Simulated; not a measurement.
The calculation used DFT PBE, scalar-relativistic, plane waves, PAW. Cutoff 420 eV, Γ-centred meshes of about 0.25 Å⁻¹ or finer for metals and 0.3 Å⁻¹ for insulators (2π included), Gaussian smearing. No spin polarisation. Cell and atoms relax within the symmetry of the start, first on a coarse mesh.

One candidate of a structure search for Sc₃InB was built on the sites of a database cell of NaBPt3 (P6/mmm), with a guessed size:

```cif
data_structure
_symmetry_space_group_name_H-M 'P 1'
_symmetry_Int_Tables_number 1
_cell_length_a 5.8333
_cell_length_b 5.8333
_cell_length_c 5.8173
_cell_angle_alpha 90.000
_cell_angle_beta 90.000
_cell_angle_gamma 120.000
_cell_volume 171.43
loop_
_atom_site_label
_atom_site_type_symbol
_atom_site_fract_x
_atom_site_fract_y
_atom_site_fract_z
_atom_site_occupancy
Sc1 Sc 0.50000 0.50000 0.75802 1
Sc2 Sc 0.00000 0.50000 0.75802 1
Sc3 Sc 0.50000 0.00000 0.75802 1
Sc4 Sc 0.00000 0.50000 0.24198 1
Sc5 Sc 0.50000 0.50000 0.24198 1
Sc6 Sc 0.50000 0.00000 0.24198 1
In1 In 0.00000 0.00000 0.50000 1
In2 In 0.00000 0.00000 0.00000 1
B1 B 0.66667 0.33333 0.50000 1
B2 B 0.33333 0.66667 0.50000 1
```

Task: What does it relax into?

Result: It goes from P6/mmm at 17.1 Å³/atom to P6/mmm at 20.5 Å³/atom. Conventional cell: a = 6.169 Å, c = 6.221 Å. Sc has 2 B at 2.37 Å, 6 Sc at 3.08–3.13 Å and 4 In at 3.45–3.46 Å; In on its first site has 2 In at 3.11 Å, 12 Sc at 3.46 Å and 6 B at 3.56 Å; In on its second site has 2 In at 3.11 Å and 12 Sc at 3.45 Å; B is surrounded by 6 Sc at 2.37 Å, 3 B at 3.56 Å and 3 In at 3.56 Å.

```
Sc In B
1.0
     6.16895    0.00000    0.00000
    -3.08447    5.34246    0.00000
     0.00000    0.00000    6.22092
Sc In B
6 2 2
Cartesian
  1.5422 2.6712 4.6742
  -1.5422 2.6712 4.6742
  3.0845 0.0000 4.6742
  -1.5422 2.6712 1.5468
  1.5422 2.6712 1.5468
  3.0845 0.0000 1.5468
  0.0000 0.0000 3.1105
  0.0000 0.0000 0.0000
  3.0845 1.7808 3.1105
  0.0000 3.5616 3.1105
```

Task: How far does this end lie above the lowest Sc₃InB cell of the search, and what is that cell?

Result: It lies 246 meV/atom above the lowest cell, into which a cell as deposited in COD also relaxes. That cell is of the antiperovskite type. Space group Pm-3m (No. 221), cubic, a = 4.688 Å. Sc is surrounded by 2 B at 2.34 Å, 4 In at 3.32 Å and 8 Sc at 3.32 Å; In has 12 Sc at 3.32 Å; B has 6 Sc at 2.34 Å. Counting In or Sc atoms around B (for each partner element, those within 1.25 times its shortest distance or 1.15 times the sum of covalent radii, where it is the nearest in units of that sum or under 1.3), the guess's end and the lowest cell both have B 6. The lowest cell has 20.6 Å³/atom and no gap on its mesh; the guess's end has none either.

Trial moments fell under 0.15 μB along the way in P6/mmm; another start might hold them. The guess's end is held by its symmetry and can be a saddle point. Forms with larger cells weren't tried and may lie lower. Some structure types and database cells were kept out of the candidates from the start, so a known form may be missing.

Wall time of the runs, where recorded: PBE single point (10 atoms), 62 s; PBE cell relaxation (5 runs, 5 to 10 atoms), 58 s to 4.5 min each. They ran on one thread of Intel Xeon at 2.5 GHz (Skylake/Cascade Lake). Launch command: `dft run input.yaml --threads 1 --pin off --max-ram 2560MiB --backend cpu --events-out ev --progress --plain --runs-dir out`. Each time covers all that its run computed. The hosts were shared with other jobs. The program was a development build.
